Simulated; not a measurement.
# Strain response of BaAlGe

These are results of DFT PBE, scalar-relativistic, plane waves, PAW, not measurements. Settings: 420 eV cutoff, 12×12×8 k-mesh, Gaussian smearing of 0.10 eV, no spin polarisation.

Starting point, cell and atoms relaxed:

```yaml
crystal:
  lattice:
    - [4.38231, 0.00000, 0.00000]
    - [-2.19115, 3.79519, 0.00000]
    - [0.00000, 0.00000, 5.17370]
  atoms:
    - { symbol: Ba, position: [0.00000, 0.00000, 0.00000] }
    - { symbol: Al, position: [0.66667, 0.33333, 0.50000] }
    - { symbol: Ge, position: [0.33333, 0.66667, 0.50000] }
```

Deformation: shear that moves c along a by the strain times its height over the a-b plane, the cell held and the atoms relaxed, all within the symmetry that the strain leaves. Energies are extrapolated to zero smearing.

```
strain (%)  ΔE (meV/atom) a (Å) b (Å) c (Å)
      +0.0            0.0  4.382  4.382  5.174
      +1.0            0.3  4.382  4.382  5.174
      +2.0            1.2  4.382  4.382  5.175
      +3.0            2.7  4.382  4.382  5.176
      +4.0            4.8  4.382  4.382  5.178
      +6.0           10.7  4.382  4.382  5.183
```

What stiffness (1/V) d²E/dε² at zero strain does a cubic fit over all points give?

A cubic fit gives (1/V) d²E/dε² = 33 GPa at zero strain (the shear constant for this plane and direction).

Wall-clock times with 3 atoms in the input, where recorded: PBE single point, 15 s; PBE relaxation (5 runs), 2 to 2.2 min each. They ran on one thread (processor not recorded). The times give a sense of scale, and aren't a controlled comparison. The program was a development build.
